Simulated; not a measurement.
Level of theory: DFT PBE, scalar-relativistic, plane waves, PAW. Settings: cutoff 420 eV, Γ-centred meshes spaced at most about 0.3 Å⁻¹, and about 0.25 Å⁻¹ or finer for metals (2π included), Gaussian smearing. No spin polarisation.

Each guess is relaxed in cell and atoms at zero pressure, on a coarse mesh first where it starts far from rest and then on a converged one. The steps can't lower the symmetry of the start, but it can rise. Energies are static (0 K, no zero-point motion).

Two unrelaxed guesses for InSe:

A.

```
CELL_PARAMETERS angstrom
3.35732 0.00000 0.00000
0.00000 3.35732 0.00000
0.00000 0.00000 4.21812
ATOMIC_POSITIONS crystal
In 0.50000 0.50000 0.50000
Se 0.00000 0.00000 0.00000
```

B.

```
CELL_PARAMETERS angstrom
0.00000 3.91768 3.91768
3.91768 0.00000 3.91768
3.91768 3.91768 0.00000
ATOMIC_POSITIONS crystal
In 0.75000 0.75000 0.75000
In 0.50000 0.50000 0.50000
Se 0.25000 0.25000 0.25000
Se 0.00000 0.00000 0.00000
```

Question: Do they relax into the same structure? If not, which is lower?

Answer: No. A ends lower, by 267 meV/atom. A: P4/mmm at 23.8 Å³/atom → Pm-3m (caesium chloride type) at 24.0 Å³/atom; B: Fd-3m at 30.1 Å³/atom → Fd-3m at 24.9 Å³/atom. Counting Se atoms around In (those within 1.25 times the shortest such distance or 1.15 times the sum of covalent radii, 1.27 where that leaves under three; a plus sign parts nearer from farther groups; the shortest distance is added where it exceeds 1.18 times the sum of covalent radii), the end of A has In 8 from 3.1 Å and the end of B has In 4+6 from 3.2 Å. End of A. Conventional cell: a = 3.632 Å. In is surrounded by 8 Se at 3.15 Å and 6 In at 3.63 Å; around Se lie 8 In at 3.15 Å and 6 Se at 3.63 Å. End of B. Conventional cell: a = 7.359 Å. In has 4 In at 3.19 Å, 4 Se at 3.19 Å and 6 Se at 3.68 Å; Se has 4 In at 3.19 Å, 4 Se at 3.19 Å and 6 In at 3.68 Å.

Ends held by symmetry can be saddle points. Neither end is the lowest form computed: that has space group P6_3/mmc (No. 194), is reached from a cell as deposited in COD and lies 0.33 eV/atom below the better end. In Pm-3m an odd number of electrons in the primitive cell allows no gap without spin; a larger cell or a magnetic state could open one. Some candidate types were left out of the draw beforehand, so a known form may be missing.
